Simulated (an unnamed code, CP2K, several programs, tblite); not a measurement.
Energy against volume for FeAsS (P2_1/c) from a database of computed structures, at fixed shape and fractional coordinates, computed by several methods (PBE and r2SCAN, where shown, with plane waves in the unnamed code); the cell shown is that of r2SCAN. With free coordinates or axes held, a curve is too stiff, and on another method's shape its minimum isn't the method's own volume. Space group P2_1/c (No. 14), monoclinic; conventional cell a = 5.697 Å, b = 5.643 Å, c = 5.715 Å, β = 111.7°, 14.22 Å³ an atom. Around Fe lie 3 S at 2.18–2.21 Å and 3 As at 2.37–2.40 Å; around As lie 1 S at 2.37 Å and 3 Fe at 2.37–2.40 Å; around S lie 3 Fe at 2.18–2.21 Å and 1 As at 2.37 Å. Spin-unpolarised throughout; all numbers are computed. Energies count from each curve's lowest point; fits are third-order Birch-Murnaghan.

```xyz
12
Lattice="5.6973 0.0000 -0.0023 0.0000 5.6430 0.0000 -2.1129 0.0000 5.3099" Properties=species:S:1:pos:R:3 pbc="T T T"
Fe    3.6296    2.8705    1.0803
Fe   -0.0452    2.7725    4.2273
Fe    1.0113    0.0490    1.5724
Fe    2.5731    5.5940    3.7352
As    0.0546    3.5574    1.9708
As    4.5863    0.7359    0.6818
As   -1.0019    4.9071    4.6258
As    3.5298    2.0856    3.3368
S     0.5491    0.7354    3.5974
S     1.9788    3.5569    4.3651
S     1.6056    2.0861    0.9425
S     3.0352    4.9076    1.7102
```

**Question.** PBE/SZV (CP2K), on the shape of the cell shown, gives

| V (Å³/atom) | E (meV/atom) |
| --- | --- |
| 12.517 | 443.97 |
| 13.370 | 212.60 |
| 14.224 | 77.72 |
| 15.077 | 13.01 |
| 15.931 | 0.00 |

What equilibrium volume and bulk modulus follow?

**Answer.** V₀ = 15.76 Å³ an atom and B₀ = 139 GPa. The lowest point lies at an end of the range, so the fit is barely bracketed.

r2SCAN, on the shape of its own relaxed cell:

| V (Å³/atom) | E (meV/atom) |
| --- | --- |
| 13.370 | 27.97 |
| 13.797 | 6.58 |
| 14.224 | 0.00 |
| 14.650 | 5.93 |
| 15.077 | 22.39 |

V₀ = 14.22 Å³ an atom and B₀ = 156 GPa.

**Question.** GFN1-xTB (tblite), on the shape of the cell shown, as a cluster of 96 atoms at the zone centre, gives
```
V (Å³/atom)  E (meV/atom)
     12.517         23.25
     13.370          0.00
     14.224         29.85
     15.077         94.69
     15.931        182.87
```
What equilibrium volume and bulk modulus follow?

**Answer.** V₀ = 13.26 Å³ an atom and B₀ = 160 GPa.

PBE, on the shape of its own relaxed cell:
```csv
V (Å³/atom),E (meV/atom)
13.583,26.92
14.016,6.35
14.450,0.00
14.883,5.64
15.317,21.39
```
V₀ = 14.45 Å³ an atom and B₀ = 147 GPa.

**Question.** PBE/DZVP (CP2K), on the shape of the cell shown, gives
```
V (Å³/atom)  E (meV/atom)
     12.517        169.28
     13.370         47.68
     14.224          0.00
     15.077          4.95
     15.931         47.87
```
What equilibrium volume and bulk modulus follow?

**Answer.** V₀ = 14.54 Å³ an atom and B₀ = 148 GPa.

Wall-clock times, where recorded: PBE single point in the unnamed code (5 runs, 12 atoms), 16 to 17 s each on 2 threads; r2SCAN single point in the unnamed code (5 runs, 12 atoms), 31 to 35 s each on 2 threads. They ran on Arm Neoverse V2. Each time covers all that its run computed. The hosts were shared, and the unnamed code was a development build.
